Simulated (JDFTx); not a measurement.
SbAs under changes of volume

One of the cells (26.599 Å³/atom); the others are scaled copies at fixed shape and fractional positions:

```xyz
2
Lattice="2.0327 1.1736 3.7166 -2.0327 1.1736 3.7166 0.0000 -2.3472 3.7166" Properties=species:S:1:pos:R:3 pbc="T T T"
Sb    0.0000    0.0000    8.5954
As    0.0000    0.0000    2.5544
```

The cell is a database's computed one.

| Item | Value |
| --- | --- |
| Program | JDFTx 1.7.0 (patched build) |
| Functional | PBEsol |
| Potentials or basis | PseudoDojo-SR-PBEsol-0.4.1-standard with smoothed tails |
| Cutoff | 1143 eV |
| Density cutoff | 9143 eV |
| k mesh | 8 × 8 × 8 |
| Occupations | fermi-dirac, width 0.05 eV |
| Spin | no spin polarisation |

```tsv
volume (Å³/atom)	energy over the lowest point (meV/atom)	pressure (GPa)	largest force (eV/Å)
25.003	6.91	2.5	0.526
25.535	?	?	?
26.067	0.00	-0.4	0.243
26.599	3.36	-1.6	0.118
27.131	10.66	-2.8	0.002
27.663	21.49	-3.8	0.106
28.194	35.47	-4.7	0.206
```

Q: What does the run at 25.535 Å³/atom give?

A: Energy over the lowest point 1.03 meV/atom; pressure 1.0 GPa; largest force 0.378 eV/Å.

Worked out: A Birch-Murnaghan fit of order 3 (a polynomial in V^(-2/3)) to the other rows has its minimum at 25.92 Å³/atom with B0 = V·E''(V) = 66 GPa and B' = 4.2 at fixed shape and positions, which overstates the stiffness. It gives 1.02 meV/atom at 25.535 Å³/atom, against the run's 1.03, and -dE/dV = 1.0 GPa, against 1.0.

Energies are extrapolated to zero smearing.

Timing: 7 timed runs behind this (PBEsol equation of state; inputs of 2 atoms) needed 6.7 to 8.2 min of wall time each (median 7.9 min), on one thread of Arm Neoverse V1. Launch command: `jdftx -c 1 -i SbAs.in -o SbAs.out`. The hosts were shared, so the times are rough.
